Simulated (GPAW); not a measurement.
## MgTe: dielectric tensor with PBE

MgTe:

```xyz
4
Lattice="4.5200 0.0000 0.0000 -2.2600 3.9144 0.0000 0.0000 0.0000 7.2200" Properties=species:S:1:pos:R:3 pbc="T T T"
Te    2.2600    1.3048    6.3897
Te    0.0000    2.6096    2.7797
Mg    2.2600    1.3048    3.6100
Mg    0.0000    2.6096    0.0000
```

| Quantity | Value |
| --- | --- |
| Program | GPAW 26.7.0 |
| Task | dielectric tensor |
| Functional | PBE |
| Potentials or basis | GPAW PAW data sets (gpaw-data 1.2.1) |
| Cutoff | 600 eV |
| Basis | pw |
| k mesh | 6 × 6 × 3 |
| Occupations | fermi-dirac, width 0.001 eV |
| Spin | no spin polarisation |
| Response ecut | 80 eV |
| Maxiter | 150 |
| Response k mesh | 6 × 6 × 4 |
| Response bands | 56 |
| Kernels | ["RPA"] |
| Coarser k mesh | 6 × 6 × 4 |

The band gap on the k mesh is 2.62 eV, direct and the electronic dielectric tensor (diagonal) is 5.01, 5.01, 5.07.

Electronic dielectric tensor:
```
5.01 0.00 0.00
0.00 5.01 0.00
0.00 0.00 5.07
```

Wall time 14 min on 1 thread of Intel(R) Xeon(R) Processor @ 2.50GHz (Skylake/Cascade Lake), on a shared host, peak memory 0.7 GiB.

Caveat: the long-wavelength limit can be off by a per cent or two; spin-orbit coupling is left out, which moves the levels of the heavy elements. A k mesh can miss the band edges.
